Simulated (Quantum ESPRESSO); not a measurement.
Write the native input for Quantum ESPRESSO 7.5 that does the following.

* Task: single point
* Functional: PBE
* Potentials or basis: SSSP 1.3 efficiency PBE
* Cutoff: 816 eV
* Density cutoff: 5987 eV
* k mesh: 9 × 9 × 8
* Occupations: fermi-dirac, width 0.05 eV
* Spin: no spin polarisation
* Mixing beta: 0.5
* Most SCF iterations: 120
* SCF threshold: 4e-10 Ry

TiRh:

```
CELL_PARAMETERS angstrom
2.98800 0.00000 0.00000
0.00000 2.98800 0.00000
0.00000 0.00000 3.35000
ATOMIC_POSITIONS crystal
Ti 0.66404 0.57769 0.57661
Rh 0.83596 0.92231 0.92339
```

One way to write it, as run:

pw.in

```
&CONTROL
  calculation = 'scf'
  prefix = 'pwscf'
  outdir = './tmp'
  pseudo_dir = './pseudo'
  tprnfor = .true.
  tstress = .true.
  disk_io = 'low'
/
&SYSTEM
  ibrav = 0
  nat = 2
  ntyp = 2
  ecutwfc = 60
  ecutrho = 440
  nbnd = 22
  occupations = 'smearing'
  smearing = 'fd'
  degauss = 0.00367493
/
&ELECTRONS
  conv_thr = 4d-10
  electron_maxstep = 120
  mixing_beta = 0.5
/
ATOMIC_SPECIES
Ti    47.8670 ti_pbe_v1.4.uspp.F.UPF
Rh   102.9055 Rh_ONCV_PBE-1.0.oncvpsp.upf
CELL_PARAMETERS angstrom
   2.9880000000    0.0000000000    0.0000000000
   0.0000000000    2.9880000000    0.0000000000
   0.0000000000    0.0000000000    3.3500000000
ATOMIC_POSITIONS crystal
Ti     0.6640426900    0.5776854300    0.5766077500
Rh     0.8359573100    0.9223145700    0.9233922500
K_POINTS automatic
9 9 8 0 0 0
```

pp_density.in

```
&INPUTPP
  prefix = 'pwscf'
  outdir = './tmp'
  filplot = 'density.dat'
  plot_num = 0
/
&PLOT
  nfile = 1
  filepp(1) = 'density.dat'
  iflag = 3
  output_format = 6
  fileout = 'density.cube'
/
```

pp_potential.in

```
&INPUTPP
  prefix = 'pwscf'
  outdir = './tmp'
  filplot = 'potential.dat'
  plot_num = 11
/
&PLOT
  nfile = 1
  filepp(1) = 'potential.dat'
  iflag = 3
  output_format = 6
  fileout = 'potential.cube'
/
```

Potentials or basis: SSSP 1.3 efficiency PBE.

The run is started by

```bash
$ OMP_NUM_THREADS=1 pw.x -in pw.in > pw.out
$ OMP_NUM_THREADS=1 pp.x -in pp_density.in > pp_density.out
$ OMP_NUM_THREADS=1 pp.x -in pp_potential.in > pp_potential.out
```

Results of the run:

* Pressure: 103.4 GPa
* Largest force: 24.578 eV/Å
* Band gap on the k mesh: none (metal or under the smearing width)

Caveat: the pressure on the cell as given is tens of GPa; forces of over 1 eV/Å show positions far from the minimum, so gaps and moduli don't describe the material at rest.

Run time: 80 s on 1 thread of AMD EPYC 9R14 (Zen 4), on a shared host, peak memory 0.31 GiB.
